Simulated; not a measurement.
Input deck for the program, then the block of the output on the nuclei.

The cell is a Materials Project structure (computed, not necessarily an observed phase), atoms as given.

```yaml
crystal:
  lattice:
    - [5.513569, 0.0, 0.0]
    - [0.0, 6.983507, 0.0]
    - [-2.45479, 0.0, 4.947131]
  atoms:
    - { symbol: Na, position: [0.749704, 0.251369, 0.380098] }
    - { symbol: Na, position: [0.250296, 0.751369, 0.619902] }
    - { symbol: Na, position: [0.013313, 0.008073, 0.994202] }
    - { symbol: Na, position: [0.986687, 0.508073, 0.005798] }
    - { symbol: H, position: [0.455491, 0.475301, 0.958678] }
    - { symbol: H, position: [0.544509, 0.975301, 0.041322] }
    - { symbol: P, position: [0.388033, 0.237707, 0.666457] }
    - { symbol: P, position: [0.611967, 0.737707, 0.333543] }
    - { symbol: O, position: [0.297831, 0.42787, 0.782923] }
    - { symbol: O, position: [0.702169, 0.92787, 0.217077] }
    - { symbol: O, position: [0.697775, 0.562551, 0.216753] }
    - { symbol: O, position: [0.302225, 0.062551, 0.783247] }
    - { symbol: O, position: [0.696921, 0.248513, 0.778759] }
    - { symbol: O, position: [0.303079, 0.748513, 0.221241] }
    - { symbol: O, position: [0.233371, 0.249817, 0.359328] }
    - { symbol: O, position: [0.766629, 0.749817, 0.640672] }
kpoints:
  mp_grid: { grid: [4, 3, 4] }
scf:
  occupations: { method: fermi_dirac, width: 0.02 }
hamiltonian:
  xc: r2scan
  pseudopotentials: { kind: paw }
output:
  forces: true
  stress: true
  populations: true
  efg:
    quadrupole_moments_barn: { Na: 0.104, H: 0.00285783, O: -0.02558 }
    contact_densities: true
  write_density: true
  write_potential: true
  elf: true
  volumetric_format: npy
```

```sh
dft run input.yaml --threads 1 --pin off --max-ram 2560MiB --backend cpu --events-out ev --progress --plain --runs-dir out
```

Of the output, the block on the nuclei alone is shown; the set-up, the SCF iterations, energies, forces and stress are cut. One atom of each set with nearly equal values is shown.

```
--- PAW observables at the nuclei: V_zz in 10²¹ V/m², potentials from the cell's mean, atoms counted from 1 ---
  atom   1  Na V_zz =    +1.471631   η = 0.5103   by run symmetry: allowed   C_q = +3.7007 MHz
            electrostatic potential = -977.062369 V   contact ρ = 5892.429456 e/Å³
  atom   3  Na V_zz =    -0.879100   η = 0.2343   by run symmetry: allowed   C_q = -2.2107 MHz
            electrostatic potential = -977.800419 V   contact ρ = 5892.414206 e/Å³
  atom   5  H  V_zz =    +1.964013   η = 0.1828   by run symmetry: allowed   C_q = +0.1357 MHz
            electrostatic potential = -35.379012 V   contact ρ = 2.520505 e/Å³
  atom   7  P  V_zz =    +5.058076   η = 0.4150   by run symmetry: allowed
            electrostatic potential = -1486.510566 V   contact ρ = 15982.899307 e/Å³
  atom   9  O  V_zz =   +11.058998   η = 0.9292   by run symmetry: allowed   C_q = -6.8402 MHz
            electrostatic potential = -617.639457 V   contact ρ = 2150.439989 e/Å³
  atom  11  O  V_zz =    +8.686983   η = 0.2178   by run symmetry: allowed   C_q = -5.3731 MHz
            electrostatic potential = -618.814561 V   contact ρ = 2151.309074 e/Å³
  atom  13  O  V_zz =    +8.408317   η = 0.1541   by run symmetry: allowed   C_q = -5.2007 MHz
            electrostatic potential = -619.042630 V   contact ρ = 2151.337525 e/Å³
  atom  15  O  V_zz =    +8.260410   η = 0.2428   by run symmetry: allowed   C_q = -5.1092 MHz
            electrostatic potential = -619.104921 V   contact ρ = 2151.764420 e/Å³
```

At this cell the principal stresses reach 5 GPa in size with r2SCAN, which can matter for small gradients. The largest force is 0.5 eV/Å, so the atoms aren't at the calculated equilibrium and relaxing them would move these values.

Timing: a run of the calculation behind this (16 atoms in its input) took 76 s of wall time on one thread of Arm Neoverse V2. The host was shared, so the time is rough. The program was a development build.
